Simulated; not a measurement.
**YbN: levels along high-symmetry lines**

```
CELL_PARAMETERS angstrom
0.00000 2.39260 2.39260
2.39260 0.00000 2.39260
2.39260 2.39260 0.00000
ATOMIC_POSITIONS crystal
Yb 0.00000 0.00000 0.00000
N 0.50000 0.50000 0.50000
```

Atoms are numbered in the order listed.

The cell is COD entry 9008771, as deposited and not checked against the literature; nothing was relaxed.

Semilocal functionals without a Hubbard term describe localised f shells poorly; where the shell is localised, the real material differs.

Spin–orbit coupling is left out, though it moves levels of the heavy atoms by tenths of an eV or more.

These are results of an electronic-structure code, DFT, r2SCAN, all-electron LAPW, scalar-relativistic, not measurements.

Settings: a Γ-centred 12×12×12 k mesh, Fermi–Dirac smearing of 0.05 eV, basis error target 0.25 meV/atom, no spin polarisation.

Points in fractions of the reciprocal vectors of this cell: Γ (0, 0, 0), X (0.5, 0, 0.5), U (0.625, 0.25, 0.625), K (0.375, 0.375, 0.75), L (0.5, 0.5, 0.5), W (0.5, 0.25, 0.75). The path joins them by straight lines in the order Γ–X–U–K–Γ–L–W–X; legs that retrace an earlier one aren't tabulated. Energies are in eV from the Fermi level.

Q: Is there a gap?

A: none: with an odd electron count and no spin polarisation the bands can't all be full, a metal in this set-up (spin order or a larger cell could open a gap).

Q: List the levels between -20 and 4.5 eV at the symmetry points.

A: 
Γ: -14.40, -1.50 (×3), -0.56, -0.45 (×3), 0.94 (×3), 4.49 (×3)
X: -13.71, -1.88, -1.47 (×2), -0.57, -0.51 (×3), -0.37, 0.43 (×2), 1.10
U: -13.24, -2.64, -1.92, -1.82, -0.57, -0.51, -0.50, -0.49, -0.46, -0.37, -0.14, 3.62
K: -13.24, -2.64, -1.92, -1.82, -0.57, -0.51, -0.50, -0.49, -0.46, -0.37, -0.14, 3.62
L: -12.41, -4.64, -2.42 (×2), -0.59 (×2), -0.55, -0.46 (×2), -0.44, -0.38
W: -13.21, -2.68, -1.87 (×2), -0.54 (×2), -0.48 (×2), -0.45, -0.37, -0.30

The run behind this (2 atoms in its input) took 45 s of wall time on one thread (processor not recorded). The program was a development build.
